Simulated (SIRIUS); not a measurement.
**Bi2Te2S under changes of volume**

One of the cells (36.387 Å³/atom); the others are scaled copies at fixed shape and fractional positions:

```
Bi Te S
1.0
     4.44224    0.00000    0.00000
     0.00345    4.44520    0.00000
     1.92184    1.66324    9.21358
Bi Te S
2 2 1
Direct
  0.13589 0.11074 0.72468
  0.86411 0.88926 0.27532
  0.32278 0.33025 0.35214
  0.67722 0.66975 0.64786
  0.00000 0.00000 0.00000
```

The cell comes from a database or a generator and needn't be the stable form of this composition.

- Program: SIRIUS 7.12.0
- Functional: PBEsol
- Potentials or basis: all-electron FP-LAPW
- Cutoff: 180 eV
- Basis: apw+lo standard
- k mesh: 4 × 4 × 2
- Occupations: fermi-dirac, width 0.05 eV
- Spin: no spin polarisation

```tsv
volume (Å³/atom)	energy over the lowest point (meV/atom)	gap on the mesh (eV)
34.204	1.21	0.07
34.932	0.00	0.08
35.660	3.34	0.08
36.387	?	?
37.115	21.66	0.10
37.843	35.79	0.11
38.571	52.89	0.12
```

**Question.** What does the run at 36.387 Å³/atom give?

**Answer.** Energy over the lowest point 10.78 meV/atom; gap on the mesh 0.09 eV.

Worked out: A Birch-Murnaghan fit of order 3 (a polynomial in V^(-2/3)) to the other rows has its minimum at 34.75 Å³/atom with B0 = V·E''(V) = 49 GPa and B' = 4.4 at fixed shape and positions, which overstates the stiffness. It gives 10.68 meV/atom at 36.387 Å³/atom, against the run's 10.78.

Energies are extrapolated to zero smearing.

Caveats: spin-orbit coupling is left out, which as a rule narrows the gap of such compounds by several tenths of an eV.

A mesh can miss the band edges.

Time and hardware: 7 timed runs behind this (PBEsol equation of state; inputs of 5 atoms) took 4.3 to 5.3 min of wall time each (median 5.1 min), on 2 threads of Intel Xeon 6975P-C (Granite Rapids). The hosts were shared with other jobs.
